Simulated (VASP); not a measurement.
# InRh (Pm-3m) in VASP: a series of runs, part 2 of 2

VASP 6.6.1. The steps go on from the part before.

## 3. Single point, PBEsol

INCAR reads:

```
PREC = Accurate
ENCUT = 300
EDIFF = 1E-6
ISMEAR = 1
SIGMA = 0.2
LREAL = False
LASPH = True
NELM = 100
ALGO = Normal
ISIF = 2
LWAVE = False
LCHARG = False
GGA = PS
ADDGRID = False
```

KPOINTS reads:

```
regular mesh
0
Gamma
  9 9 9
```

POSCAR reads:

```
InRh
1.0
    3.1960000000      0.0000000000      0.0000000000
    0.0000000000      3.1960000000      0.0000000000
    0.0000000000      0.0000000000      3.1960000000
In Rh
1 1
Direct
    0.5000000000      0.5000000000      0.5000000000
    0.0000000000      0.0000000000      0.0000000000
```

Potentials or basis: VASP PAW PBE potentials, release 64 (In_d, Rh_pv).

The run is started by

```bash
$ cat potpaw_PBE.64/In_d/POTCAR potpaw_PBE.64/Rh_pv/POTCAR > POTCAR
$ mpirun -np 1 vasp_std > vasp.out
```

OUTCAR:

```text
PREC = Accurate
   ENCUT = 300
   EDIFF = 1E-6
   ISMEAR = 1
   LREAL = False
   LASPH = True
   NELM = 100
   ISIF = 2
   GGA = PS

 Found     35 irreducible k-points:

 Following reciprocal coordinates:
            Coordinates               Weight
  0.000000  0.000000  0.000000      1.000000
  0.111111  0.000000  0.000000      6.000000
  0.222222  0.000000  0.000000      6.000000
  0.333333  0.000000  0.000000      6.000000
  0.444444  0.000000  0.000000      6.000000
  0.111111  0.111111  0.000000     12.000000
   k-points           NKPTS =     35   k-points in BZ     NKDIM =     35   number of bands    NBANDS=     18
   number of dos      NEDOS =    301   number of ions     NIONS =      2
   total plane-waves  NPLWV =   5832
   dimension x,y,z NGX =    18 NGY =   18 NGZ =   18
   dimension x,y,z NGXF=    36 NGYF=   36 NGZF=   36
   ions per type =               1   1
   NGX,Y,Z   is equivalent  to a cutoff of   9.36,  9.36,  9.36 a.u.
   NGXF,Y,Z  is equivalent  to a cutoff of  18.73, 18.73, 18.73 a.u.
 SYSTEM =  unknown system
   PREC   = accura    normal or accurate (medium, high low for compatibility)
   ISTART =      0    job   : 0-new  1-cont  2-samecut
   ICHARG =      2    charge: 1-file 2-atom 10-const
   ISPIN  =      1    spin polarized calculation?
   LNONCOLLINEAR =      F non collinear calculations
   LSORBIT =      F    spin-orbit coupling
[... 55 lines left out ...]
 val. band max:       11.4279994027   @ k =   0.4444   0.3333   0.0000
 cond. band min:      11.4997409688   @ k =   0.4444   0.0000   0.0000
 fundamental gap:      0.0717415660
 Fermi energy:        11.4830986684

 k-point     1 :       0.0000    0.0000    0.0000
  band No.  band energies     occupation
      1     -34.6145      2.00000
      2     -34.6145      2.00000
      3     -34.6145      2.00000
      4      -3.4544      2.00000
      5      -3.4544      2.00000
      6      -2.9427      2.00000
[... 103 lines left out ...]
      5      -3.3718      2.00000
      6      -2.9756      2.00000
[... 10 lines left out ...]
     17      16.9008      0.00000
     18      22.7584      0.00000

 [... further k-points ...]

------------------------ aborting loop because EDIFF is reached ----------------------------------------

  FORCE on cell =-STRESS in cart. coord.  units (eV):
  Direction    XX          YY          ZZ          XY          YZ          ZX
  --------------------------------------------------------------------------------------
  -------------------------------------------------------------------------------------
  Total       -0.3159552     -0.3159552     -0.3159552      0.0000000      0.0000000     -0.0000000
  in kB      -15.5065735    -15.5065735    -15.5065735      0.0000000      0.0000000     -0.0000000
  external PRESSURE =     -15.5065735 kB  Pullay stress =       0.0000000 kB

 VOLUME and BASIS-vectors are now :
 -----------------------------------------------------------------------------
  energy-cutoff  :      300.00
  volume of cell :       32.65
      direct lattice vectors                 reciprocal lattice vectors
     3.196000000  0.000000000  0.000000000     0.312891114  0.000000000  0.000000000
     0.000000000  3.196000000  0.000000000     0.000000000  0.312891114  0.000000000
     0.000000000  0.000000000  3.196000000     0.000000000  0.000000000  0.312891114

 POSITION                                       TOTAL-FORCE (eV/Angst)
 -----------------------------------------------------------------------------------
      1.59800      1.59800      1.59800         0.000000      0.000000      0.000000
      0.00000      0.00000      0.00000         0.000000      0.000000      0.000000
 -----------------------------------------------------------------------------------
    total drift:                                0.000000     -0.000000      0.000000

  FREE ENERGIE OF THE ION-ELECTRON SYSTEM (eV)
  ---------------------------------------------------
  free  energy   TOTEN  =       -11.9781639413 eV

  energy  without entropy=      -11.9740999078  energy(sigma->0) =      -11.97680926
```

stdout:

```text
POSCAR found type information on POSCAR InRh
 POSCAR found :  2 types and       2 ions
 scaLAPACK will be used
 -----------------------------------------------------------------------------
|                                                                             |
|                                                                             |
|     You enforced a specific xc type in the INCAR file but a different       |
|     I HOPE YOU KNOW WHAT YOU ARE DOING!                                     |
|                                                                             |
 -----------------------------------------------------------------------------

 LDA part: xc-table for (Slater+PW92), standard interpolation
 POSCAR, INCAR and KPOINTS ok, starting setup
 FFT: planning ... GRIDC
 FFT: planning ... GRID_SOFT
 FFT: planning ... GRID
 WAVECAR not read
 entering main loop
```

These settings aren't checked as converged: the numbers below hold their error.

What came out:

| Quantity | Value |
| --- | --- |
| Free energy | -11.9782 eV |
| Pressure | -1.6 GPa |
| Band gap on the k mesh | none (metal or under the smearing width) |

Caveat: the cutoff is under 1.25 times the usual one of these potentials, so pressure, stress and relaxed cells hold a basis-set (Pulay) error; the PAW data sets were made with another functional, which shifts forces and pressure a little.

## 4. Single point, PBEsol

INCAR is that of step 3.

KPOINTS is that of step 3.

POSCAR reads:

```
InRh
1.0
    3.1960000000      0.0000000000      0.0000000000
    0.0000000000      3.1960000000      0.0000000000
    0.0000000000      0.0000000000      3.1960000000
In Rh
1 1
Direct
    0.5043580000      0.5144610000      0.4853950000
    0.0040940000     -0.0130580000      0.0138440000
```

The run is started by

```bash
$ cat potpaw_PBE.64/In_d/POTCAR potpaw_PBE.64/Rh_pv/POTCAR > POTCAR
$ mpirun -np 1 vasp_std > vasp.out
```

Hardware: 1 thread of Intel Xeon Platinum 8259CL at 2.50GHz (Skylake/Cascade Lake), shared host.

The run converged, but some of its settings lie outside the range that counts as converged, so its numbers aren't taken as properties of the crystal.

Results:

| Quantity | Value |
| --- | --- |
| Free energy | -11.9274 eV |
| Pressure | -0.4 GPa |
| Largest force | 0.816 eV/Å |
| Band gap on the k mesh | none (metal or under the smearing width) |

Caveat: the cutoff is under 1.25 times the usual one of these potentials, so pressure, stress and relaxed cells hold a basis-set (Pulay) error; the PAW data sets were made with another functional, which shifts forces and pressure a little.

## 5. Single point, PBEsol

Changes to INCAR since step 4:

```diff
@@ -1,3 +1,3 @@
 PREC = Accurate
-ENCUT = 300
+ENCUT = 400
 EDIFF = 1E-6
```

KPOINTS reads:

```
regular mesh
0
Gamma
  8 8 8
```

POSCAR reads:

```
InRh
1.0
    3.1960000000      0.0000000000      0.0000000000
    0.0000000000      3.1960000000      0.0000000000
    0.0000000000      0.0000000000      3.1960000000
In Rh
1 1
Direct
    0.5000000000      0.5000000000      0.5000000000
    0.0000000000      0.0000000000      0.0000000000
```

Potentials or basis: VASP PAW PBE potentials, release 64 (In_d, Rh_pv).

The run is started by

```bash
$ cat potpaw_PBE.64/In_d/POTCAR potpaw_PBE.64/Rh_pv/POTCAR > POTCAR
$ mpirun -np 1 vasp_std > vasp.out
```

OUTCAR:

```text
PREC = Accurate
   ENCUT = 400
   EDIFF = 1E-6
   ISMEAR = 1
   LREAL = False
   LASPH = True
   NELM = 100
   ISIF = 2
   GGA = PS

 Found     35 irreducible k-points:

 Following reciprocal coordinates:
            Coordinates               Weight
  0.000000  0.000000  0.000000      1.000000
  0.125000  0.000000  0.000000      6.000000
  0.250000  0.000000  0.000000      6.000000
  0.375000  0.000000  0.000000      6.000000
  0.500000  0.000000  0.000000      3.000000
[... 205 lines left out ...]

  FORCE on cell =-STRESS in cart. coord.  units (eV):
  Direction    XX          YY          ZZ          XY          YZ          ZX
  --------------------------------------------------------------------------------------
  -------------------------------------------------------------------------------------
  Total       -0.3020215     -0.3020215     -0.3020215      0.0000000      0.0000000     -0.0000000
  in kB      -14.8227288    -14.8227288    -14.8227288      0.0000000      0.0000000     -0.0000000
  external PRESSURE =     -14.8227288 kB  Pullay stress =       0.0000000 kB

 VOLUME and BASIS-vectors are now :
 -----------------------------------------------------------------------------
  energy-cutoff  :      400.00
  volume of cell :       32.65
      direct lattice vectors                 reciprocal lattice vectors
     3.196000000  0.000000000  0.000000000     0.312891114  0.000000000  0.000000000
     0.000000000  3.196000000  0.000000000     0.000000000  0.312891114  0.000000000
     0.000000000  0.000000000  3.196000000     0.000000000  0.000000000  0.312891114

 POSITION                                       TOTAL-FORCE (eV/Angst)
 -----------------------------------------------------------------------------------
      1.59800      1.59800      1.59800         0.000000      0.000000      0.000000
      0.00000      0.00000      0.00000         0.000000      0.000000      0.000000
 -----------------------------------------------------------------------------------
    total drift:                                0.000000      0.000000     -0.000000

  FREE ENERGIE OF THE ION-ELECTRON SYSTEM (eV)
  ---------------------------------------------------
  free  energy   TOTEN  =       -11.9839876666 eV

  energy  without entropy=      -11.9797069687  energy(sigma->0) =      -11.98256077
```

OSZICAR:

```text
N       E                     dE             d eps       ncg     rms          rms(c)
DAV:   1     0.211481882435E+03    0.21148E+03   -0.14335E+04  1462   0.189E+03
DAV:   2    -0.300355561927E+01   -0.21449E+03   -0.20991E+03  1344   0.428E+02
DAV:   3    -0.121241201642E+02   -0.91206E+01   -0.89544E+01  1412   0.986E+01
DAV:   4    -0.123139808155E+02   -0.18986E+00   -0.18971E+00  1556   0.140E+01
DAV:   5    -0.123214015749E+02   -0.74208E-02   -0.74197E-02  1730   0.269E+00    0.856E+00
DAV:   6    -0.120503272550E+02    0.27107E+00   -0.12398E+00  1430   0.128E+01    0.327E+00
DAV:   7    -0.120015974329E+02    0.48730E-01   -0.27321E-01  1618   0.660E+00    0.208E+00
DAV:   8    -0.119856212550E+02    0.15976E-01   -0.52023E-02  1626   0.228E+00    0.501E-01
DAV:   9    -0.119840107139E+02    0.16105E-02   -0.26724E-03  1552   0.791E-01    0.561E-02
DAV:  10    -0.119839884726E+02    0.22241E-04   -0.60941E-05  1768   0.113E-01    0.237E-02
DAV:  11    -0.119839876666E+02    0.80600E-06   -0.46867E-06  1378   0.230E-02
   1 F= -.11983988E+02 E0= -.11982561E+02  d E =-.428070E-02
```

stdout:

```text
POSCAR found type information on POSCAR InRh
 POSCAR found :  2 types and       2 ions
 scaLAPACK will be used
 -----------------------------------------------------------------------------
|                                                                             |
|                                                                             |
|     You enforced a specific xc type in the INCAR file but a different       |
|     I HOPE YOU KNOW WHAT YOU ARE DOING!                                     |
|                                                                             |
 -----------------------------------------------------------------------------

 LDA part: xc-table for (Slater+PW92), standard interpolation
 POSCAR, INCAR and KPOINTS ok, starting setup
 FFT: planning ... GRIDC
 FFT: planning ... GRID_SOFT
 FFT: planning ... GRID
 WAVECAR not read
 entering main loop
```

The run converged, but some of its settings lie outside the range that counts as converged, so its numbers aren't taken as properties of the crystal.

Results:

```
Free energy            : -11.9840 eV
Pressure               : -1.5 GPa
Band gap on the k mesh : none (metal or under the smearing width)
```

Caveat: the PAW data sets were made with another functional, which shifts forces and pressure a little.
